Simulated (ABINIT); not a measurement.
SnS2 (Berndtite-2T):

```
Sn S
1.0
     3.63900    0.00000    0.00000
    -1.81950    3.15147    0.00000
     0.00000    0.00000    5.86800
Sn S
1 2
Direct
  0.00000 0.00000 0.00000
  0.66667 0.33333 0.75000
  0.33333 0.66667 0.25000
```

Base run:

```yaml
Program: ABINIT 10.8.3 (patched build)
Functional: PBE
Potentials_or_basis: PseudoDojo NC SR PBE v0.4.1 standard
Cutoff: 980 eV
k_mesh: 6 × 6 × 4
Occupations: fermi-dirac, width 0.05 eV
Spin: no spin polarisation
```

Its results: band gap on the k mesh 1.45 eV, indirect (least direct gap 1.94 eV); largest force 0.281 eV/Å.

The run is repeated on the same cell with these changes: functional from PBE to LDA; potentials or basis from PseudoDojo NC SR PBE v0.4.1 standard to PseudoDojo NC SR LDA v0.4.1 standard; cutoff from 980 eV to 871 eV. What comes out?

Band gap on the k mesh 1.27 eV, indirect (least direct gap 1.71 eV); largest force 0.016 eV/Å.

Caveats: spin-orbit coupling is left out, which moves the levels of the heavy elements.

A k mesh can miss the band edges.

Wall times with 3 atoms in the input: LDA single point, 14 s; PBE single point, 18 s. They ran on 4 MPI ranks of Intel Xeon Platinum 8488C (Sapphire Rapids). Launch command: `mpirun --bind-to none -np 4 abinit run.abi > log 2>&1`. This isn't a like-for-like benchmark. The hosts were shared with other jobs, which can slow a run.
